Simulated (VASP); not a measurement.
TlBr:

```xyz
2
Lattice="0.0000 3.3420 3.3420 3.3420 0.0000 3.3420 3.3420 3.3420 0.0000" Properties=species:S:1:pos:R:3 pbc="T T T"
Tl    0.0000    0.0000    0.0000
Br    3.3420    3.3420    3.3420
```

The cell comes from a database or a generator and needn't be the stable form of this composition.

```yaml
Program: VASP 6.6.1
Task: relaxation of cell and atoms
Functional: PBEsol
Potentials_or_basis: VASP PAW PBE potentials, release 64 (Tl_d, Br)
Cutoff: 600 eV
k_mesh: 8 × 8 × 8
Occupations: gaussian, width 0.02 eV
Spin: no spin polarisation
```

At the start: pressure -1.0 GPa; volume 37.33 Å³/atom.

How do energy, volume and symmetry change on relaxing?

Over 4 steps the energy falls by 6.9 meV/atom and the volume is 35.30 Å³/atom (-5.4 %); space group Fm-3m (No. 225, to 0.05 Å).

The path:
```csv
step,energy change (eV),largest force (eV/Å),pressure (GPa),volume (Å³)
1,0.0000,0.0000,-1.03,74.66
2,-0.0118,0.0000,-0.41,72.10
3,-0.0138,0.0000,-0.06,70.81
4,-0.0139,0.0000,0.00,70.59
```

Final structure:
```
Tl Br
1.0
     0.00000    3.28026    3.28026
     3.28026    0.00000    3.28026
     3.28026    3.28026    0.00000
Tl Br
1 1
Direct
  0.00000 0.00000 0.00000
  0.50000 0.50000 0.50000
```

Caveat: the PAW data sets were made with another functional, which shifts forces and pressure a little.

Run time: the PBEsol cell relaxation behind this (2 atoms in its input) took 76 s of wall time on one MPI rank of Intel Xeon Platinum 8488C (Sapphire Rapids). The command was `mpirun -np 1 vasp_std > vasp.out`. The host was shared with other jobs.
